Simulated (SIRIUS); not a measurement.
# SiRu (Pm-3m) in SIRIUS: equation of state

Aim: energy against volume of SiRu in PBEsol, for its equilibrium volume and stiffness.

Everything below comes from runs of SIRIUS 7.12.0. Logs are shortened: lines on timing, memory, paths and dates and some standing lists are left out, and cuts for length are marked. The log counts tension as positive stress, the text compression.

### Step 1. The crystal as given

The structure is cubic, space group Pm-3m (No. 221). Conventional cell: a = 2.916 Å, b = 2.916 Å, c = 2.916 Å, α = 90.00°, β = 90.00°, γ = 90.00°. Ru (site symmetry m-3m) has 8 Si at 2.53 Å as nearest neighbours. Around Si (site symmetry m-3m) lie 8 Ru at 2.53 Å.

The cell comes from a database or a generator and needn't be the stable form of this composition.

### Step 2. Single point, PBEsol, 11.66 Å³/atom (volume scaled by 0.94)

sirius.json

```json
{
  "control": {
    "processing_unit": "cpu",
    "verbosity": 2,
    "num_bands_to_print": 17,
    "print_forces": true,
    "print_stress": true
  },
  "parameters": {
    "electronic_structure_method": "pseudopotential",
    "xc_functionals": ["XC_GGA_X_PBE_SOL", "XC_GGA_C_PBE_SOL"],
    "gk_cutoff": 9.2,
    "pw_cutoff": 18.4,
    "ngridk": [9, 9, 9],
    "shiftk": [0, 0, 0],
    "smearing": "fermi_dirac",
    "smearing_width": 0.0018374661,
    "num_bands": 17,
    "num_mag_dims": 0,
    "num_dft_iter": 100,
    "energy_tol": 1e-08,
    "density_tol": 1e-06
  },
  "iterative_solver": {
    "type": "davidson",
    "min_tolerance": 1e-10
  },
  "mixer": {
    "type": "anderson",
    "beta": 0.7,
    "max_history": 8
  },
  "settings": {
    "tol_ne": 1e-10,
    "pseudo_grid_cutoff": 6.5
  },
  "unit_cell": {
    "lattice_vectors": [
      [5.398181500344, 0.0, 0.0],
      [0.0, 5.398181500344, 0.0],
      [0.0, 0.0, 5.398181500344]
    ],
    "atom_coordinate_units": "lattice",
    "atom_types": ["Ru", "Si"],
    "atom_files": {
      "Si": "Si.json",
      "Ru": "Ru.json"
    },
    "atoms": {
      "Ru": [
        [0.0, 0.0, 0.0]
      ],
      "Si": [
        [0.5, 0.5, 0.5]
      ]
    }
  }
}
```

Potentials or basis: PseudoDojo 0.4.1 PBEsol standard (scalar relativistic).

On the command line:

```
upf_to_json Si.upf
upf_to_json Ru.upf
OMP_NUM_THREADS=1 sirius.scf --input=sirius.json --output=out.json --task=0
```

The program printed:

```text
[info] SIRIUS version : 7.12.0
[info] number of MPI ranks           : 1
[info] MPI grid                      : 1 1
[info] maximum number of OMP threads : 1
[fft] FFT context for density and potential
[fft] =====================================
[fft]   comm size                             : 1
[fft]   plane wave cutoff                     : 18.4
[fft]   grid size                             : 36 36 36   total : 46656
[fft]   grid limits                           : -17 18   -17 18   -17 18
[fft]   number of G-vectors within the cutoff : 8260
[fft]   local number of G-vectors             : 8260
[fft]   number of G-shells                    : 475
[fft] FFT context for coarse grid
[fft] =====================================
[fft]   comm size                             : 1
[fft]   plane wave cutoff                     : 18.4
[fft]   grid size                             : 36 36 36   total : 46656
[fft]   grid limits                           : -17 18   -17 18   -17 18
[fft]   number of G-vectors within the cutoff : 8260
[fft]   local number of G-vectors             : 8260
[fft]   number of G-shells                    : 475
[unit cell] lattice vectors
[unit cell]   a1 :       5.3981815003      0.0000000000      0.0000000000
[unit cell]   a2 :       0.0000000000      5.3981815003      0.0000000000
[unit cell]   a3 :       0.0000000000      0.0000000000      5.3981815003
[unit cell] reciprocal lattice vectors
[unit cell]   b1 :       1.1639448038      0.0000000000      0.0000000000
[unit cell]   b2 :       0.0000000000      1.1639448038      0.0000000000
[unit cell]   b3 :       0.0000000000      0.0000000000      1.1639448038
[unit cell] unit cell volume :       157.30497122 [a.u.^3]
[unit cell] 1/sqrt(omega)    :         0.07973129
[unit cell] MT volume        :         0.00000000 ( 0.00%)
[unit cell] IT volume        :       157.30497122 (100.00%)
[unit cell] number of atom types : 2
[unit cell] type id : 0 symbol : Ru mt_radius :  15.830000 num_atoms : 1
[unit cell] type id : 1 symbol : Si mt_radius :  15.090000 num_atoms : 1
[unit cell] total number of atoms : 2
[unit cell] number of symmetry classes : 2
[unit cell] number of PAW atoms : 0
[unit cell] atom id  type id  class id             position                      vector_field
[unit cell] ------------------------------------------------------------------------------------------
[unit cell]      0        0        0      0.00000   0.00000   0.00000      0.00000   0.00000   0.00000
[unit cell]      1        1        1      0.50000   0.50000   0.50000      0.00000   0.00000   0.00000
[unit cell] atom id         position (Cartesian, a.u.)
[unit cell] ---------------------------------------------
[unit cell]      0       0.000000    0.000000    0.000000
[unit cell]      1       2.699091    2.699091    2.699091
[unit cell] class id : 0 atom id : 0
[unit cell] class id : 1 atom id : 1
[unit cell] minimum bond length:     4.674962
[unit cell] total number of pseudo wave-functions: 14
[sym] space group number   : 221
[sym] international symbol : Pm-3m
[sym] Hall symbol          : -P 4 2 3
[sym] space group transformation matrix :
[sym]   1.0000  0.0000  0.0000
[sym]   0.0000  1.0000  0.0000
[sym]   0.0000  0.0000  1.0000
[sym] space group origin shift :
[sym]   0.0000  0.0000  0.0000
[sym] number of space group operations  : 48
[sym] number of magnetic group operations : 48
[sym] metric tensor error: 0.0000e+00
[sym] rotation matrix error: 3.3307e-16
[sym] symmetry operations
[... list of symmetry operations ...]
[atom type] label          : Ru
[atom type] --------------------------------------------------------------------------------
[atom type] symbol         : Ru
[atom type] name           :
[atom type] zn             : 16
[atom type] mass           : 0
[atom type] mt_radius      : 15.83
[atom type] num_mt_points  : 1584
[atom type] grid_origin    : 0
[... 189 lines left out ...]
[find] Free energy (E-TS)             :    -105.30361524 (Ha),    -210.60723047 (Ry)
[find] band gap (eV)                  :       0.00000000
[find] Efermi                         :       0.78821211
[find] iteration : 2, RMS (target) : 5.2575e-02 (1.0000e-06) , energy difference (target) : -5.5515e-02 (1.0000e-08)
[find] | SCF iteration   3 out of 100|
[diagonalize] iterative solver tolerance (occupied, empty): 0.00125 0.00125
[diagonalize] average number of iterations: 1.05714
[find] Total energy                   :    -105.30533280 (Ha),    -210.61066561 (Ry)
[find] Free energy (E-TS)             :    -105.30547609 (Ha),    -210.61095217 (Ry)
[find] band gap (eV)                  :       0.00000000
[find] Efermi                         :       0.77958571
[find] iteration : 3, RMS (target) : 5.3407e-03 (1.0000e-06) , energy difference (target) : -1.8104e-03 (1.0000e-08)
[find] | SCF iteration   4 out of 100|
[diagonalize] iterative solver tolerance (occupied, empty): 0.000534066 0.000534066
[diagonalize] average number of iterations: 1.42857
[find] Total energy                   :    -105.30537001 (Ha),    -210.61074002 (Ry)
[... 44 lines left out ...]
[find] | SCF iteration  10 out of 100|
[diagonalize] iterative solver tolerance (occupied, empty): 9.51629e-07 9.51629e-07
[diagonalize] average number of iterations: 1.54286
[find] Total energy                   :    -105.30537551 (Ha),    -210.61075102 (Ry)
[find] Free energy (E-TS)             :    -105.30551558 (Ha),    -210.61103116 (Ry)
[find] band gap (eV)                  :       0.00000000
[find] Efermi                         :       0.77975598
[find] iteration : 10, RMS (target) : 3.7060e-06 (1.0000e-06) , energy difference (target) : 7.7792e-09 (1.0000e-08)
[find] bands are converged : true
[find] iterative solver converged : false
[find] +------------------------------+
[find] | SCF iteration  11 out of 100|
[find] +------------------------------+
[diagonalize] iterative solver tolerance (occupied, empty): 3.70596e-07 3.70596e-07
[diagonalize] average number of iterations: 2.05714
[diagonalize] Lowest band energies
[diagonalize] ik:    0   -1.905330   -0.801016   -0.801016   -0.801016    0.271141    0.567647    0.567647    0.740402    0.740402    0.740402    0.878882    0.878882    0.878882    1.130932    1.130932    1.238817    1.507108
[diagonalize] ik:    1   -1.905200   -0.802585   -0.800877   -0.800877    0.280536    0.568736    0.571585    0.721607    0.721607    0.741963    0.849489    0.904114    0.904114    1.106871    1.153641    1.269568    1.424844
[diagonalize] ik:    2   -1.904870   -0.806522   -0.800525   -0.800525    0.307700    0.561220    0.582254    0.687993    0.687993    0.746003    0.808950    0.957784    0.957784    1.054794    1.176569    1.337199    1.337199
[diagonalize] ik:    3   -1.904495   -0.810933   -0.800124   -0.800124    0.349887    0.525847    0.595898    0.660111    0.660111    0.750760    0.804161    1.003862    1.021493    1.021493    1.184802    1.249224    1.249224
[diagonalize] ik:    4   -1.904250   -0.813777   -0.799861   -0.799861    0.401931    0.470634    0.605949    0.644970    0.644970    0.753965    0.821009    0.972981    1.091168    1.091168    1.166911    1.166911    1.182050
[diagonalize] ...
[diagonalize] ik:   30   -1.902767   -0.811324   -0.811285   -0.803750    0.434861    0.539488    0.544254    0.653717    0.751492    0.753815    0.808058    0.821942    0.958511    1.025036    1.156989    1.167840    1.381949
[diagonalize] ik:   31   -1.902880   -0.808692   -0.808364   -0.808364    0.433993    0.536348    0.536348    0.698761    0.707376    0.707376    0.811622    0.922275    0.922275    1.084642    1.119475    1.119475    1.431388
[diagonalize] ik:   32   -1.902644   -0.811128   -0.808225   -0.808027    0.448972    0.522754    0.524588    0.711486    0.712672    0.771079    0.777305    0.860758    0.979855    1.048917    1.076379    1.132768    1.403823
[diagonalize] ik:   33   -1.902410   -0.810775   -0.810740   -0.807790    0.460910    0.512925    0.514839    0.717863    0.736236    0.776688    0.797955    0.856796    0.945938    1.031864    1.093108    1.096675    1.337264
[diagonalize] ik:   34   -1.902177   -0.810429   -0.810383   -0.810383    0.483303    0.499259    0.499259    0.688437    0.784701    0.784701    0.837019    0.897928    0.897928    1.041680    1.041680    1.057485    1.271267
[find] Charges and magnetic moments
[find] --------------------------------------------------------------------------------
[find] total charge          : 20.000000
[find] Energy
[find] --------------------------------------------------------------------------------
[find] valence_eval_sum               :      -1.50569675
[find] <rho|V^{XC}>                   :     -15.91840199
[find] <rho|E^{XC}>                   :     -18.73620592
[find] <mag|B^{XC}>                   :       0.00000000
[find] <rho|V^{H}>                    :      39.98462031
[find] one-electron contribution      :     -25.57191507 (Ha),     -51.14383013 (Ry)
[find] hartree contribution           :      19.99231015
[find] xc contribution                :     -18.73620592
[find] ewald contribution             :     -80.98956274
[find] PAW contribution               :       0.00000000
[find] smearing (-TS)                 :      -0.00014007
[find] SCF correction                 :      -0.00000194
[find] Total energy                   :    -105.30537551 (Ha),    -210.61075102 (Ry)
[find] Free energy (E-TS)             :    -105.30551558 (Ha),    -210.61103116 (Ry)
[find] band gap (eV)                  :       0.00000000
[find] Efermi                         :       0.77975630
[find] iteration : 11, RMS (target) : 8.0641e-07 (1.0000e-06) , energy difference (target) : -1.7139e-09 (1.0000e-08)
[find] bands are converged : true
[find] iterative solver converged : false
[find] converged after 12 SCF iterations!
[find] Charges and magnetic moments
[find] --------------------------------------------------------------------------------
[find] total charge          : 20.000000
[find] Energy
[find] --------------------------------------------------------------------------------
[find] valence_eval_sum               :      -1.50569675
[find] <rho|V^{XC}>                   :     -15.91840199
[find] <rho|E^{XC}>                   :     -18.73620592
[find] <mag|B^{XC}>                   :       0.00000000
[find] <rho|V^{H}>                    :      39.98462031
[find] one-electron contribution      :     -25.57191507 (Ha),     -51.14383013 (Ry)
[find] hartree contribution           :      19.99231015
[find] xc contribution                :     -18.73620592
[find] ewald contribution             :     -80.98956274
[find] PAW contribution               :       0.00000000
[find] smearing (-TS)                 :      -0.00014007
[find] SCF correction                 :      -0.00000194
[find] Total energy                   :    -105.30537551 (Ha),    -210.61075102 (Ry)
[find] Free energy (E-TS)             :    -105.30551558 (Ha),    -210.61103116 (Ry)
[find] band gap (eV)                  :       0.00000000
[find] Efermi                         :       0.77975630
[ground_state] === stress tensor components [kbar] ===
[ground_state] === stress_kin ===
[ground_state] -43197.930434    0.000000    0.000000
[ground_state]     0.000000-43197.930434    0.000000
[ground_state]     0.000000    0.000000-43197.930434
[ground_state] === stress_har ===
[ground_state] -12463.984035    0.000000   -0.000000
[ground_state]     0.000000-12463.984035    0.000000
[ground_state]    -0.000000    0.000000-12463.984035
[ground_state] === stress_ewald ===
[ground_state] 50492.044650    0.000000    0.000000
[ground_state]     0.00000050492.044650    0.000000
[ground_state]     0.000000    0.00000050492.044650
[ground_state] === stress_vloc ===
[ground_state] 17053.202051    0.000000    0.000000
[ground_state]     0.00000017053.202051    0.000000
[ground_state]     0.000000    0.00000017053.202051
[ground_state] === stress_xc ===
[ground_state] -5188.815699    0.000000   -0.000000
[ground_state]     0.000000-5188.815699    0.000000
[ground_state]    -0.000000    0.000000-5188.815699
[ground_state] === stress_core ===
[ground_state] 14176.285429    0.000000    0.000000
[ground_state]     0.00000014176.285429    0.000000
[ground_state]     0.000000    0.00000014176.285429
[ground_state] === stress_nonloc ===
[ground_state] -21050.948182    0.000000    0.000000
[ground_state]     0.000000-21050.948182   -0.000000
[ground_state]     0.000000   -0.000000-21050.948182
[ground_state] === stress_us_nl ===
[ground_state] -21050.948182    0.000000    0.000000
[ground_state]     0.000000-21050.948182   -0.000000
[ground_state]     0.000000   -0.000000-21050.948182
[ground_state] === stress_total ===
[ground_state]  -180.146220    0.000000    0.000000
[ground_state]     0.000000 -180.146220    0.000000
[ground_state]     0.000000    0.000000 -180.146220
[ground_state] ==== total Forces in Ha/bohr =====
[ground_state] atom:    0, force:       0.0000000      0.0000000      0.0000000
[ground_state] atom:    1, force:       0.0000000      0.0000000      0.0000000
[ground_state] ==== ultrasoft contribution from Qij =====
[ground_state] atom:    0, force:       0.0000000      0.0000000      0.0000000
[ground_state] atom:    1, force:       0.0000000      0.0000000      0.0000000
[ground_state] ==== non-local contribution from Beta-projector =====
[ground_state] atom:    0, force:       0.0000000      0.0000000      0.0000000
[ground_state] atom:    1, force:       0.0000000      0.0000000      0.0000000
[ground_state] ==== contribution from local potential =====
[ground_state] atom:    0, force:       0.0000000      0.0000000      0.0000000
[ground_state] atom:    1, force:       0.0000000      0.0000000      0.0000000
[ground_state] ==== contribution from core density =====
[ground_state] atom:    0, force:       0.0000000      0.0000000      0.0000000
[ground_state] atom:    1, force:       0.0000000      0.0000000      0.0000000
[ground_state] ==== Ewald forces from ions =====
[ground_state] atom:    0, force:       0.0000000      0.0000000      0.0000000
[ground_state] atom:    1, force:       0.0000000      0.0000000      0.0000000
[~DFT_ground_state] local op. applied: 15508
[~DFT_ground_state] evp. work count: 3849.52
[~DFT_ground_state] number of iterative solver steps: 759
```

It took 30 s on 1 thread of Intel Xeon Platinum 8259CL at 2.50GHz (Skylake/Cascade Lake), shared host; peak memory 0.22 GiB.

What came out:

- Free energy: -2865.5091 eV
- Pressure: 18.0 GPa
- Band gap on the k mesh: none (metal or under the smearing width)

### Step 3. Single point, PBEsol, 11.90 Å³/atom (volume scaled by 0.96)

sirius.json, as its differences from that of step 2:

```diff
@@ -38,5 +38,5 @@
     "lattice_vectors": [
-      [5.398181500344, 0.0, 0.0],
-      [0.0, 5.398181500344, 0.0],
-      [0.0, 0.0, 5.398181500344]
+      [5.436198115545, 0.0, 0.0],
+      [0.0, 5.436198115545, 0.0],
+      [0.0, 0.0, 5.436198115545]
     ],
```

Potentials or basis: PseudoDojo 0.4.1 PBEsol standard (scalar relativistic).

On the command line:

```
upf_to_json Si.upf
upf_to_json Ru.upf
OMP_NUM_THREADS=1 sirius.scf --input=sirius.json --output=out.json --task=0
```

It took 30 s on 1 thread of Intel Xeon Platinum 8259CL at 2.50GHz (Skylake/Cascade Lake), shared host; peak memory 0.23 GiB.

Results (log left out):

- Free energy: -2865.5537 eV
- Pressure: 10.9 GPa
- Band gap on the k mesh: none (metal or under the smearing width)

### Step 4. Single point, PBEsol, 12.15 Å³/atom (volume scaled by 0.98)

sirius.json, as its differences from that of step 3:

```diff
@@ -38,5 +38,5 @@
     "lattice_vectors": [
-      [5.436198115545, 0.0, 0.0],
-      [0.0, 5.436198115545, 0.0],
-      [0.0, 0.0, 5.436198115545]
+      [5.47369032173, 0.0, 0.0],
+      [0.0, 5.47369032173, 0.0],
+      [0.0, 0.0, 5.47369032173]
     ],
```

On the command line:

```
upf_to_json Si.upf
upf_to_json Ru.upf
OMP_NUM_THREADS=1 sirius.scf --input=sirius.json --output=out.json --task=0
```

Run time: 29 s. Hardware: 1 thread of Intel Xeon Platinum 8259CL at 2.50GHz (Skylake/Cascade Lake), shared host; peak memory 0.24 GiB.

It converged, with:

```yaml
Free_energy: -2865.5775 eV
Pressure: 4.5 GPa
Band_gap_on_the_k_mesh: none (metal or under the smearing width)
```

### Step 5. Single point, PBEsol, 12.65 Å³/atom (volume scaled by 1.02)

sirius.json, as its differences from that of step 4:

```diff
@@ -38,5 +38,5 @@
     "lattice_vectors": [
-      [5.47369032173, 0.0, 0.0],
-      [0.0, 5.47369032173, 0.0],
-      [0.0, 0.0, 5.47369032173]
+      [5.547171443364, 0.0, 0.0],
+      [0.0, 5.547171443364, 0.0],
+      [0.0, 0.0, 5.547171443364]
     ],
```

On the command line:

```
upf_to_json Si.upf
upf_to_json Ru.upf
OMP_NUM_THREADS=1 sirius.scf --input=sirius.json --output=out.json --task=0
```

It took 35 s on 1 thread of Intel Xeon Platinum 8259CL at 2.50GHz (Skylake/Cascade Lake), shared host; peak memory 0.24 GiB.

The run converged. Its results:

| Item | Value |
| --- | --- |
| Free energy | -2865.5705 eV |
| Pressure | -6.5 GPa |
| Band gap on the k mesh | none (metal or under the smearing width) |

### Step 6. Single point, PBEsol, 12.89 Å³/atom (volume scaled by 1.04)

sirius.json, as its differences from that of step 5:

```diff
@@ -38,5 +38,5 @@
     "lattice_vectors": [
-      [5.547171443364, 0.0, 0.0],
-      [0.0, 5.547171443364, 0.0],
-      [0.0, 0.0, 5.547171443364]
+      [5.583193046349, 0.0, 0.0],
+      [0.0, 5.583193046349, 0.0],
+      [0.0, 0.0, 5.583193046349]
     ],
```

Potentials or basis: PseudoDojo 0.4.1 PBEsol standard (scalar relativistic).

On the command line:

```
upf_to_json Si.upf
upf_to_json Ru.upf
OMP_NUM_THREADS=1 sirius.scf --input=sirius.json --output=out.json --task=0
```

Wall time 36 s (1 thread of Intel Xeon Platinum 8259CL at 2.50GHz (Skylake/Cascade Lake), shared host); peak memory 0.24 GiB.

It converged, with:

| Quantity | Value |
| --- | --- |
| Free energy | -2865.5432 eV |
| Pressure | -11.1 GPa |
| Band gap on the k mesh | none (metal or under the smearing width) |

### Step 7. Single point, PBEsol, 13.14 Å³/atom (volume scaled by 1.06)

sirius.json, as its differences from that of step 6:

```diff
@@ -38,5 +38,5 @@
     "lattice_vectors": [
-      [5.583193046349, 0.0, 0.0],
-      [0.0, 5.583193046349, 0.0],
-      [0.0, 0.0, 5.583193046349]
+      [5.618755744274, 0.0, 0.0],
+      [0.0, 5.618755744274, 0.0],
+      [0.0, 0.0, 5.618755744274]
     ],
```

On the command line:

```
upf_to_json Si.upf
upf_to_json Ru.upf
OMP_NUM_THREADS=1 sirius.scf --input=sirius.json --output=out.json --task=0
```

It took 32 s on 1 thread of Intel Xeon Platinum 8259CL at 2.50GHz (Skylake/Cascade Lake), shared host; peak memory 0.23 GiB.

It converged, with:

- Free energy: -2865.5024 eV
- Pressure: -15.2 GPa
- Band gap on the k mesh: none (metal or under the smearing width)

### Step 8. Equation of state, PBEsol

No new run: the results of the series are fitted here.

What came out:

- Equilibrium volume: 12.34 Å³/atom
- Bulk modulus: 278 GPa
- Pressure derivative of the bulk modulus: 4.3

Energy against volume, from the lowest point:
```csv
volume (Å³/atom),energy (meV/atom)
11.655,36.71
11.903,14.37
12.151,2.47
12.399,0.00
12.647,6.01
12.895,19.62
13.143,40.03
```
